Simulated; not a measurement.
The crystal of CdO (Fm-3m), relaxed at this level, has 13.55 Å³/atom and no gap on the mesh:

```cif
data_structure
_symmetry_space_group_name_H-M 'Fm-3m'
_symmetry_Int_Tables_number 225
_cell_length_a 4.7677
_cell_length_b 4.7677
_cell_length_c 4.7677
_cell_angle_alpha 90.000
_cell_angle_beta 90.000
_cell_angle_gamma 90.000
_cell_volume 108.37
loop_
_atom_site_label
_atom_site_type_symbol
_atom_site_symmetry_multiplicity
_atom_site_Wyckoff_symbol
_atom_site_fract_x
_atom_site_fract_y
_atom_site_fract_z
_atom_site_occupancy
Cd1 Cd 4 a 0.00000 0.00000 0.00000 1
O1 O 4 b 0.50000 0.00000 0.00000 1
```

Cells of 14 atoms of this composition were thrown in at random at the volumes given and pushed apart as soft spheres, like charges further apart, which can already order a small cell. Each cell was relaxed without symmetry on coarser meshes and computed once more; the crystal stands on its own mesh of 16×16×16. Level of theory: DFT PBE, scalar-relativistic, plane waves, PAW.

Cutoff 420 eV; k points 4×4×4 on the computed 14-atom cell (Γ-centred); Gaussian smearing, width 0.02 eV; no spin polarisation.

Task: Where do the relaxations end?

Result: One draw a row:

| start V/V(crystal) | E − E(crystal) (meV/atom) | final V/V(crystal) | gap on mesh (eV) | space group at 0.1 Å | P (GPa) | largest force (eV/Å) |
| --- | --- | --- | --- | --- | --- | --- |
| 1.00 | -1 | 1.000 | 0.00 | Fm-3m | 0.0 | 0.00 |
| 1.08 | 14 | 1.249 | 0.01 | F-43m | 0.0 | 0.00 |
| 1.25 | -1 | 1.000 | 0.00 | Fm-3m | 0.0 | 0.00 |

Spin polarisation was left out, and a magnetic state may lie lower. The smearing is narrow for a metal on this mesh.

Cost: 6 runs of about 14 core-minutes in all (earlier runs that led there not counted), on Intel Xeon 6975P-C (Granite Rapids) (shared hosts).